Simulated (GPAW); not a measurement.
A run of GPAW 26.7.0 is set up as follows.

Contents of run.py:

```python
from ase.eos import EquationOfState
from ase.io import Trajectory, read
from ase.units import GPa
from gpaw import GPAW, PW, setup_paths

setup_paths.insert(0, '.')

atoms = read('PbSe.xyz')

traj = Trajectory('eos.traj', 'w')
volumes, energies = [], []
for x in [0.94, 0.96, 0.98, 1.0, 1.02, 1.04, 1.06]:
    a = atoms.copy()
    a.set_cell(atoms.cell * x**(1 / 3), scale_atoms=True)
    calc = GPAW(mode=PW(600),
                xc='GGA_X_OPTX+GGA_C_LYP',
                kpts={'size': (6, 6, 6), 'gamma': True},
                occupations={'name': 'fermi-dirac', 'width': 0.05},
                nbands=19,
                convergence={'density': 1e-05, 'energy': 1e-05},
                eigensolver='davidson',
                maxiter=150,
                txt=f'eos-{x:.2f}.txt')
    a.calc = calc
    energies.append(a.get_potential_energy(force_consistent=True))
    volumes.append(a.get_volume())
    p = -a.get_stress()[:3].mean() / GPa
    calc.write(f'eos-{x:.2f}.gpw')
    traj.write(a)
    print(f'{x:.2f} {volumes[-1]:10.4f} A^3 {energies[-1]:14.6f} eV {p:9.3f} GPa', flush=True)

v0, e0, B = EquationOfState(volumes, energies, eos='birchmurnaghan').fit()
print(f'V0 = {v0:.4f} A^3, E0 = {e0:.6f} eV, B0 = {B / GPa:.2f} GPa')
```

Contents of PbSe.xyz:

```xyz
2
Lattice="0.0000000000 3.0606500000 3.0606500000 3.0606500000 0.0000000000 3.0606500000 3.0606500000 3.0606500000 0.0000000000" Properties=species:S:1:pos:R:3 pbc="T T T"
Pb     0.0000000000      0.0000000000      0.0000000000
Se     3.0606500000      3.0606500000      3.0606500000
```

Potentials or basis: PAW data sets generated in the run's folder for this functional, pw.

Command:

```console
$ gpaw-setup -f GGA_X_OPTX+GGA_C_LYP Pb Se
$ OMP_NUM_THREADS=1 python run.py
```

(1) Predict the bulk modulus.

(2) What does it give for the equilibrium volume?

## Answers

(1) 39 GPa (rough).

(2) 31.00 Å³/atom (rough: see the caveat).

Caveat: the minimum lies near or beyond the end of the volumes run.

The OLYP equation of state behind this (2 atoms in its input) took 58 s (wall time) on one thread of Arm Neoverse V2. The host was shared with other jobs, which can slow a run.
